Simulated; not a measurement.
# Levels of theory for Sb6O13 (Imm2)

All numbers come from a plane-wave code. No magnetic order and no zero-point or thermal motion.

Structure: Sb6O13 (Imm2) from a database structure, at its r2SCAN minimum. The symmetry is Imm2 (No. 44, orthorhombic); conventional cell a = 7.235 Å, b = 7.260 Å, c = 10.421 Å, 14.40 Å³ an atom. Around Sb lie 6 O at 1.92–1.99 Å; around Sb lie 6 O at 1.93–2.02 Å; around Sb lie 1 O at 1.93 Å; around O lie 2 Sb at 1.99 Å; around O lie 2 Sb at 1.94 Å; around O lie 2 Sb at 1.96–2.00 Å; around O lie 2 Sb at 1.92 Å; around O lie 2 Sb at 1.93 Å (further sites aren't listed).

```
Sb O
1.0
    -3.61729    3.62987    5.21070
     3.61729   -3.62987    5.21070
     3.61729    3.62987   -5.21070
Sb O
6 13
Cartesian
  0.0000 1.7949 0.0023
  0.0000 5.4649 0.0023
  1.8087 3.6299 -2.5600
  1.8086 0.0000 2.6507
  1.6992 3.6299 2.5206
  -1.6992 3.6299 2.5206
  0.0000 3.6299 0.7637
  3.6173 0.0000 1.9505
  1.4171 2.1198 -1.3120
  2.2002 1.5100 3.8987
  1.4171 5.1399 -1.3120
  2.2002 -1.5100 3.8987
  0.0000 0.0000 9.7499
  0.0000 0.0000 3.3292
  2.2372 -2.0939 6.6172
  1.3801 5.7238 1.4065
  2.2372 2.0939 6.6172
  1.3801 1.5359 1.4065
  0.0000 3.6299 3.4430
```

Relaxed lattice by functional, symmetry kept:

| functional | k mesh | a (Å) | b (Å) | c (Å) | volume (Å³/atom) |
| --- | --- | --- | --- | --- | --- |
| PBE | 4×4×4 | 7.323 | 7.353 | 10.546 | 14.94 |
| r2SCAN | 4×4×4 | 7.235 | 7.260 | 10.421 | 14.40 |

Band edges at fixed r2SCAN geometry:

| level | k mesh | gap (eV) | kind | edges | least direct gap (eV) |
| --- | --- | --- | --- | --- | --- |
| PBE+SOC | 6×6×6 | 1.97 | indirect | (0.344, -0.344, -0.354) → Γ | 2.14 |
| r2SCAN | 6×6×6 | 2.54 | indirect | (1/6, -1/3, 1/3) → Γ | 2.75 |
| HSE06 | 4×4×4 | 3.23 | indirect | Γ–Y₀ (0.67) → Γ | 3.66 |
| PBE0 | 4×4×4 | 3.96 | indirect | Γ–Y₀ (0.67) → Γ | 4.39 |

Wave cutoffs: 420 eV, 500 eV (r2SCAN).
Points off the special ones are mesh points or PBE's searched band edges, reused at the other levels. PBE's own run along the path (1.96 eV) came before the search for the edges and missed one, so it isn't listed.

The HSE06 gap is indirect, 3.23 eV (Γ–Y₀ (0.67 of the way from Γ) to Γ), below the direct gap of 3.66 eV at Γ.

Among these functionals the gap stays indirect.

Only the levels marked +SOC include spin-orbit coupling.

Coordinates of k points refer to the reciprocal vectors of the primitive cell of the runs.

Time and hardware: 7 timed runs behind this (inputs of 19 atoms) took 24 s to 4.6 min of wall time each (median 46 s), on one NVIDIA H100 GPU, with 2 threads of AMD EPYC 7R13 (Zen 3). For example: r2SCAN single point, 24 s; PBE band structure, 26 s; r2SCAN relaxation, 46 s; PBE relaxation, 51 s; PBE0 single point, 4.5 min; HSE06 single point, 4.6 min. The times give a sense of scale, and aren't a controlled comparison. The hosts were shared with other jobs. The program was a development build.
